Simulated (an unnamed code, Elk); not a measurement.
InAg₃: Fourier components of the all-electron density

```yaml
crystal:
  lattice:
    - [4.14400, 0.00000, 0.00000]
    - [0.00000, 4.14400, 0.00000]
    - [0.00000, 0.00000, 4.14400]
  atoms:
    - { symbol: In, position: [0.00000, 0.00000, 0.00000] }
    - { symbol: Ag, position: [0.00000, 0.50000, 0.50000] }
    - { symbol: Ag, position: [0.50000, 0.00000, 0.50000] }
    - { symbol: Ag, position: [0.50000, 0.50000, 0.00000] }
```

Atom numbers follow the list: In1, Ag2, Ag3, Ag4.

The cell comes from COD entry 1510013, which wasn't checked; take it as a given geometry.

No spin–orbit coupling, which matters for the heavy atoms here.

All numbers below come from DFT, PBE, all-electron APW+lo, Dirac cores, scalar-relativistic bands (Elk 11.2.3 with local patches).

Sampling and basis: a Γ-centred 8×8×8 k mesh, Fermi–Dirac smearing of 0.0272 eV, R·Kmax = 8 on the mean sphere radius, lmax = 10, no spin polarisation; the unnamed code's LAPW agrees with Elk's plain run of this crystal in finding no gap (where the two part, Elk's levels and gaps are left out).

|F| is in electrons for the cell listed above (4 atoms), for atoms at rest (no thermal factor, no anomalous dispersion); h k l refer to that cell's reciprocal vectors, one member of each set of equal d and |F|.

| h k l | count | d (Å) | sin θ/λ (1/Å) | F modulus (e) |
| --- | --- | --- | --- | --- |
| 0 1 0 | 6 | 4.1440 | 0.121 | 1.57 |
| 0 1 -1 | 12 | 2.9303 | 0.171 | 1.57 |
| 1 -1 -1 | 8 | 2.3925 | 0.209 | 151.17 |
| 2 0 0 | 6 | 2.0720 | 0.241 | 143.66 |
| 1 0 2 | 24 | 1.8533 | 0.270 | ? |
| 2 -1 -1 | 24 | 1.6918 | 0.296 | 1.69 |
| 2 -2 0 | 12 | 1.4651 | 0.341 | ? |
| 2 1 -2 | 24 | 1.3813 | 0.362 | 1.61 |
| 3 0 0 | 6 | 1.3813 | 0.362 | 1.59 |
| 3 0 1 | 24 | 1.3104 | 0.382 | 1.56 |
| 3 1 -1 | 24 | 1.2495 | 0.400 | 112.54 |
| 2 2 2 | 8 | 1.1963 | 0.418 | 109.68 |
| 0 2 3 | 24 | 1.1493 | 0.435 | 1.40 |
| 2 -3 -1 | 48 | 1.1075 | 0.451 | ? |
| 0 0 4 | 6 | 1.0360 | 0.483 | 100.44 |
| 0 4 -1 | 24 | 1.0051 | 0.497 | 1.22 |
| 3 2 2 | 24 | 1.0051 | 0.497 | 1.22 |
| 3 3 0 | 12 | 0.9768 | 0.512 | 1.18 |
| 1 1 -4 | 24 | 0.9768 | 0.512 | 1.15 |
| 3 1 -3 | 24 | 0.9507 | 0.526 | 95.10 |

(1) Fill in the row 2 -2 0.

(2) Fill in the row 2 -3 -1.

(3) Fill in the row 1 0 2.

(4) What is F(000)?

Answers

(1) |F| = 122.95 e.

(2) |F| = 1.37 e.

(3) |F| = 1.68 e.

(4) The number of electrons in the cell, 190.

Wall time with 4 atoms in the input: unnamed code, 56 s, on one thread (processor not recorded). The unnamed code was a development build.
